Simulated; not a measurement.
# How much do the gradients of As₂S₃ depend on the method?

Cell: a COD entry whose atoms were relaxed with PBE, the cell held.

Space group P2_1/c (No. 14); a = 4.2560, b = 9.5770, c = 12.1914 Å, β = 109.75°.

| site | Wyckoff | site symmetry | x | y | z |
| --- | --- | --- | --- | --- | --- |
| As1 | 4e | 1 | 0.4078 | 0.1922 | 0.2657 |
| As5 | 4e | 1 | 0.1299 | 0.3221 | 0.4876 |
| S9 | 4e | 1 | 0.9028 | 0.1202 | 0.3992 |
| S13 | 4e | 1 | 0.3511 | 0.4008 | 0.3494 |
| S17 | 4e | 1 | 0.5698 | 0.2953 | 0.1217 |

One atom of each set is listed.

First run. The numbers come from a DFT calculation (PBE, plane waves and PAW, scalar-relativistic, 420 eV cutoff, Γ-centred 7×3×3 k-points, Fermi–Dirac smearing 0.02 eV).

| site | V_zz (10²¹ V/m²) | η |
| --- | --- | --- |
| As1 | -15.55 | 0.19 |
| As5 | -16.30 | 0.11 |
| S9 | -17.51 | 0.61 |
| S13 | -17.35 | 0.51 |
| S17 | -17.44 | 0.39 |

Second run. The same atoms and settings, except that the functional is r2SCAN and the cutoff is 500 eV.

Problem. What does the second run give?

Solution. 

| site | V_zz | η | change of V_zz |
| --- | --- | --- | --- |
| As1 | -17.17 | 0.17 | -1.62 |
| As5 | -17.94 | 0.11 | -1.64 |
| S9 | -18.17 | 0.61 | -0.66 |
| S13 | -17.92 | 0.53 | -0.57 |
| S17 | -18.05 | 0.38 | -0.61 |

The largest change of V_zz is on As5, from -16.30 to -17.94. In per cent, |V_zz| changes by +10 on As, +3 to +4 on S (all sites that start above 0.5).

For the second run: The largest force is 0.4 eV/Å, so the atoms aren't at the calculated equilibrium and relaxing them would move these values.

Run times: of two timed runs behind this (inputs of 20 atoms), the shorter took 3.3 min of wall time and the longer 5.2 min, on one thread of Arm Neoverse V2. Launch command: `dft run input.yaml --threads 1 --pin off --max-ram 3072MiB --backend cpu --events-out ev --progress --plain --runs-dir out`. The hosts were shared, so the times are rough. The program was a development build.
